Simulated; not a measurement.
## Cu3Pt: the effect of functional

Crystal: Cu3Pt.

```
Pt Cu
1.0
     3.68510    0.00000    0.00000
     0.00000    3.68510    0.00000
     0.00000    0.00000    3.68510
Pt Cu
1 3
Direct
  0.00000 0.00000 0.00000
  0.50000 0.50000 0.00000
  0.50000 0.00000 0.50000
  0.00000 0.50000 0.50000
```

The cell isn't the ideal one: volume scaled by 0.98.

Alike in all runs:

```yaml
Program: an electronic-structure code
Task: single point
Potentials_or_basis: built-in PAW
k_mesh: 7 × 7 × 7
Occupations: fermi-dirac, width 0.05 eV
Spin: no spin polarisation
```

```tsv
functional	cutoff	pressure (GPa)
LDA	420 eV (not typed: the program's choice for these potentials)	?
PBEsol	420 eV (not typed: the program's choice for these potentials)	-2.6
r2SCAN	500 eV (not typed: the program's choice for these potentials)	0.1
```

What does the run with functional LDA give?

Pressure -8.7 GPa.

Caveats: the PAW data sets come from PBE, with cores solved anew for the run's functional, which leaves a small shift of forces and pressure.

Runs at the PBE level aren't shown here.

Wall-clock times with 4 atoms in the input: LDA single point, 4.6 s; r2SCAN single point, 5.2 s; PBEsol single point, 5.8 s. They ran on one thread of Intel Xeon at 2.3 GHz. This isn't a like-for-like benchmark. The hosts were shared with other jobs. The program was a development build.
